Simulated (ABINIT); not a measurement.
Crystal: TePd.

```
Te Pd
1.0
     4.15210    0.00000    0.00000
    -2.07605    3.59582    0.00000
     0.00000    0.00000    5.67190
Te Pd
2 2
Direct
  0.66667 0.33333 0.75000
  0.33333 0.66667 0.25000
  0.00000 0.00000 0.50000
  0.00000 0.00000 0.00000
```

Base run:

```yaml
Program: ABINIT 10.8.3 (patched build)
Functional: LDA
Potentials_or_basis: PseudoDojo NC SR LDA v0.4 stringent
Cutoff: 1061 eV
k_mesh: 5 × 5 × 4
Occupations: fermi-dirac, width 0.05 eV
Spin: no spin polarisation
```

Its results: band gap on the k mesh none (metal or under the smearing width); pressure -16.8 GPa.

Q: The run is repeated on the same cell with these changes: functional from LDA to PBEsol; potentials or basis from PseudoDojo NC SR LDA v0.4 stringent to PseudoDojo NC SR PBEsol v0.4.1 standard; cutoff from 1061 eV to 1007 eV; valence electrons from 84 to 68. What comes out?

A: Band gap on the k mesh none (metal or under the smearing width); pressure -1.0 GPa.

Caveats: so large a pressure means that the cell lies far from this level's equilibrium, or that cutoff or potentials fall short (some runs).

Wall times with 4 atoms in the input: PBEsol single point, 47 s on 4 MPI ranks; LDA single point, 3.9 min on one thread. They ran on Arm Neoverse V1. Launch command of the longer: `abinit run.abi > log 2>&1`. This isn't a like-for-like benchmark. The hosts were shared with other jobs.
